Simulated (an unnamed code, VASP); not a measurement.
## One calculation of RbCl, two programs

```
Rb Cl
1.0
     4.00043    0.00000    0.00000
     0.00000    4.00043    0.00000
     0.00000    0.00000    4.00043
Rb Cl
1 1
Direct
  0.00000 0.00000 0.00000
  0.50000 0.50000 0.50000
```

Measurements of this composition are mostly on another form, of space group No. 225.

Alike in both runs: functional PBE; k mesh 6 × 6 × 6; occupations gaussian, width 0.02 eV; no spin polarisation.

The unnamed code relaxed the structure, and its values are those at the end. VASP's run is a single point on that final structure, the one shown.

|  | VASP | unnamed code |
| --- | --- | --- |
| version | VASP 6.6.1 | unnamed code |
| potentials or method | VASP PAW PBE potentials, release 64 (Rb_sv, Cl) | scalar-relativistic, plane waves, PAW |
| plane-wave cutoff (eV) | 520 | 420 |
| valence electrons in the cell | 16 | 16 |

|  | VASP | unnamed code | unnamed code less VASP |
| --- | --- | --- | --- |
| gap on the k mesh at the Fermi level (eV) | 4.76 | 4.76 | +0.001 |
| least direct gap on the mesh (eV) | 4.86 | 4.86 | 0.000 |
| pressure (GPa) | 0.0 | 0.0 | -0.01 |

A k mesh can miss the band edges.

How long it took:

|  | unnamed code | VASP |
| --- | --- | --- |
| wall time | 6.9 s | not given |
| run on | 1 thread | 1 core |
| processor | Arm Neoverse V1 | Intel Xeon Platinum 8488C (Sapphire Rapids) |
| launch command | `dft run input.yaml --threads 1 --pin off --max-ram 2560MiB --backend cpu --events-out ev --progress --plain --runs-dir out` | `mpirun -np 1 vasp_std > vasp.out` |

Each time is that of a single run on a shared host, so it is rough. The unnamed code's time covers its whole relaxation, of 6 steps. The unnamed code was a development build. These times show the scale of the cost.
